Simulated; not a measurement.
A run of the program:

input.yaml

```yaml
crystal:
  lattice:
    - [1.8650761316, 1.0768022066, 7.964775]
    - [-1.8650761316, 1.0768022066, 7.964775]
    - [0.0, -2.1536044133, 7.964775]
  atoms:
    - { symbol: Cs, position: [0.83316, 0.83316, 0.83316] }
    - { symbol: Ti, position: [0.00247867, 0.00247867, 0.00247867] }
    - { symbol: S, position: [0.39182367, 0.39182367, 0.39182367] }
    - { symbol: S, position: [0.61253733, 0.61253733, 0.61253733] }
hamiltonian:
  xc: pbe
  pseudopotentials: { kind: paw }
  hubbard: { sites: [{ species: Ti, l: d, u_eff: 8.0 }] }
kpoints:
  mp_grid: { grid: [8, 8, 8] }
scf:
  occupations: { method: fermi_dirac, width: 0.05 }
  n_extra_bands: 10
output:
  forces: true
  stress: true
  eigenvalues: true
  dos: { projected: true, de: 0.05, nscf_kmesh: { grid: [12, 12, 12] } }
```

Potentials or basis: built-in PAW.

Run with:

```console
$ dft run input.yaml --threads 2 --pin off --max-ram 5632MiB --backend cpu --events-out ev --progress --plain --runs-dir out
```

Hardware: 2 threads of Intel(R) Xeon(R) Platinum 8488C (Sapphire Rapids), on a shared host.

Question: How long does it take, and how much memory?

Answer: It took 21 s on 2 threads of Intel(R) Xeon(R) Platinum 8488C (Sapphire Rapids), on a shared host, peak memory 0.76 GiB. Counts: scf iterations 16, plane waves 1905, k points 65, bands 27.
